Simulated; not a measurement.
**SnSb: a sweep of the k mesh**

How much do the results for SnSb depend on the k mesh?

Method: DFT PBE, with the methods named in each step.

## Step 1: The system as given

Symmetry: R-3m, No. 166, trigonal system. The conventional cell has a = 4.307 Å, b = 4.307 Å, c = 10.721 Å, α = 90.00°, β = 90.00°, γ = 120.00°. Around Sn (site symmetry -3m) lie 6 Sb at 3.06 Å. Sb (site symmetry -3m) has 6 Sn at 3.06 Å as nearest neighbours.

Structure file:

```
Sn Sb
1.0
     2.15341    1.24327    3.57375
    -2.15341    1.24327    3.57375
     0.00000   -2.48655    3.57375
Sn Sb
1 1
Direct
  0.00000 0.00000 0.00000
  0.50000 0.50000 0.50000
```

The geometry is a database entry used as it stands. It may stem from high pressure or temperature, or be incomplete, so it serves as a test cell.

Atoms are numbered in the order of the input: Sn1, Sb2.

## Step 2: With k mesh [3, 3, 3]

input.yaml reads:

```yaml
crystal:
  lattice:
    - [2.153413929, 1.2432741116, 3.5737475825]
    - [-2.153413929, 1.2432741116, 3.5737475825]
    - [0.0, -2.4865482231, 3.5737475825]
  atoms:
    - { symbol: Sn, position: [0.0, 0.0, 0.0] }
    - { symbol: Sb, position: [0.5, 0.5, 0.5] }
kpoints:
  mp_grid: { grid: [3, 3, 3] }
scf:
  occupations: { method: fermi_dirac, width: 0.03 }
hamiltonian:
  xc: pbe
  pseudopotentials: { kind: all_electron, lapw: { basis_error: 0.001 } }
output:
  forces: true
  stress: true
  eigenvalues: true
```

## Step 3: With k mesh [3, 3, 3], PAW files

input.yaml: that of step 2 with these lines changed.

```diff
@@ -14,3 +14,3 @@
   xc: pbe
-  pseudopotentials: { kind: all_electron, lapw: { basis_error: 0.001 } }
+  pseudopotentials: { kind: paw }
 output:
@@ -19 +19,2 @@
   eigenvalues: true
+  efg: { contact_densities: true }
```

## Step 4: With k mesh [5, 5, 5]

input.yaml: that of step 3 with these lines changed.

```diff
@@ -9,3 +9,3 @@
 kpoints:
-  mp_grid: { grid: [3, 3, 3] }
+  mp_grid: { grid: [5, 5, 5] }
 scf:
@@ -14,3 +14,3 @@
   xc: pbe
-  pseudopotentials: { kind: paw }
+  pseudopotentials: { kind: all_electron, lapw: { basis_error: 0.001 } }
 output:
@@ -19,2 +19 @@
   eigenvalues: true
-  efg: { contact_densities: true }
```

## Step 5: With k mesh [5, 5, 5], PAW files

input.yaml: that of step 4 with these lines changed.

```diff
@@ -14,3 +14,3 @@
   xc: pbe
-  pseudopotentials: { kind: all_electron, lapw: { basis_error: 0.001 } }
+  pseudopotentials: { kind: paw }
 output:
@@ -19 +19,2 @@
   eigenvalues: true
+  efg: { contact_densities: true }
```

## Step 6: With k mesh [8, 8, 8]

input.yaml: that of step 5 with these lines changed.

```diff
@@ -9,3 +9,3 @@
 kpoints:
-  mp_grid: { grid: [5, 5, 5] }
+  mp_grid: { grid: [8, 8, 8] }
 scf:
@@ -14,3 +14,3 @@
   xc: pbe
-  pseudopotentials: { kind: paw }
+  pseudopotentials: { kind: all_electron, lapw: { basis_error: 0.001 } }
 output:
@@ -19,2 +19 @@
   eigenvalues: true
-  efg: { contact_densities: true }
```

## Step 7: With k mesh [8, 8, 8], PAW files

input.yaml: that of step 6 with these lines changed.

```diff
@@ -14,3 +14,3 @@
   xc: pbe
-  pseudopotentials: { kind: all_electron, lapw: { basis_error: 0.001 } }
+  pseudopotentials: { kind: paw }
 output:
@@ -19 +19,2 @@
   eigenvalues: true
+  efg: { contact_densities: true }
```

## Step 8: With k mesh [14, 14, 14]

input.yaml: that of step 7 with these lines changed.

```diff
@@ -9,3 +9,3 @@
 kpoints:
-  mp_grid: { grid: [8, 8, 8] }
+  mp_grid: { grid: [14, 14, 14] }
 scf:
@@ -14,3 +14,3 @@
   xc: pbe
-  pseudopotentials: { kind: paw }
+  pseudopotentials: { kind: all_electron, lapw: { basis_error: 0.001 } }
 output:
@@ -19,2 +19 @@
   eigenvalues: true
-  efg: { contact_densities: true }
```

## Step 9: With k mesh [14, 14, 14], PAW files

input.yaml: that of step 8 with these lines changed.

```diff
@@ -14,3 +14,3 @@
   xc: pbe
-  pseudopotentials: { kind: all_electron, lapw: { basis_error: 0.001 } }
+  pseudopotentials: { kind: paw }
 output:
@@ -19 +19,2 @@
   eigenvalues: true
+  efg: { contact_densities: true }
```

(Steps that only read results are left out.)

Q: Predict the outcome of this session. Wanted: energy error of the loosest run; pressure, lowest to highest.

The runs gave:

| quantity | value |
| --- | --- |
| energy error of the loosest run (LAPW) | 77.0 meV/atom |
| within 1 meV/atom from | no run before the tightest |
| pressure, lowest to highest (LAPW) | 1.54 to 2.74 GPa |

**Reading.** At the loosest setting in the table the energy misses the tightest run by 77.0 meV/atom; even the run before the tightest is more than 1 meV/atom away, so the sweep hasn't shown convergence. Without a gap the Fermi surface must be resolved, so the energy converges slowly and unevenly with the mesh. The pressure spans 1.20 GPa (LAPW). The tightest run took 79 s against 2.4 s for the loosest. Spin-orbit coupling is left out, though the cell holds Sb; in elements this heavy it can shift bands and gaps by tenths of an eV.
